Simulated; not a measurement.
ZrPbO3:

```
Pb Zr O
1.0
     4.20893    0.00000    0.00000
     0.00000    4.20893    0.00000
     0.00000    0.00000    4.20893
Pb Zr O
1 1 3
Direct
  0.50000 0.50000 0.50000
  0.00000 0.00000 0.00000
  0.00000 0.50000 0.00000
  0.00000 0.00000 0.50000
  0.50000 0.00000 0.00000
```

The cell is a database's computed one.

- Program: an electronic-structure code
- Task: relaxation of cell and atoms
- Functional: PBEsol
- Potentials or basis: built-in PAW
- Cutoff: 420 eV (not typed: the program's choice for these potentials)
- k mesh: 6 × 6 × 6
- Occupations: fermi-dirac, width 0.05 eV
- Spin: no spin polarisation

At the start: volume 14.91 Å³/atom.

Task: Where does the relaxation end?

Result: It ends after 7 steps and the volume is 14.20 Å³/atom (-4.7 %); space group Pm-3m (No. 221, to 0.05 Å).

The path:
```csv
step,energy change (eV),largest force (eV/Å),volume (Å³)
1,0.0000,0.0000,74.56
2,-0.0773,0.0000,69.39
3,-0.0941,0.0000,71.25
4,-0.0947,0.0000,71.12
5,-0.0858,0.0000,71.12
6,-0.0862,0.0000,71.02
7,-0.0858,0.0000,71.02
```

Final structure:
```
CELL_PARAMETERS angstrom
4.14129 0.00000 0.00000
0.00000 4.14129 0.00000
0.00000 0.00000 4.14129
ATOMIC_POSITIONS crystal
Pb 0.50000 0.50000 0.50000
Zr 0.00000 0.00000 0.00000
O 0.00000 0.50000 0.00000
O 0.00000 0.00000 0.50000
O 0.50000 0.00000 0.00000
```

Caveat: the plane-wave basis is chosen anew once the cell has moved, so the energies of steps on either side of that aren't comparable; the pressure holds a Pulay correction of +0.6 GPa for the finite cutoff; the PAW data sets come from PBE, with cores solved anew for the run's functional, which leaves a small shift of forces and pressure.

A run of the PBEsol cell relaxation behind this (5 atoms in its input) needed 15 s (wall time) on one thread of Intel Xeon at 2.3 GHz, with a peak memory of 0.42 GiB. The command was `dft run input.yaml --threads 1 --pin off --max-ram 3584MiB --backend cpu --events-out ev --progress --plain --runs-dir out`. The host was shared, and the program was a development build.
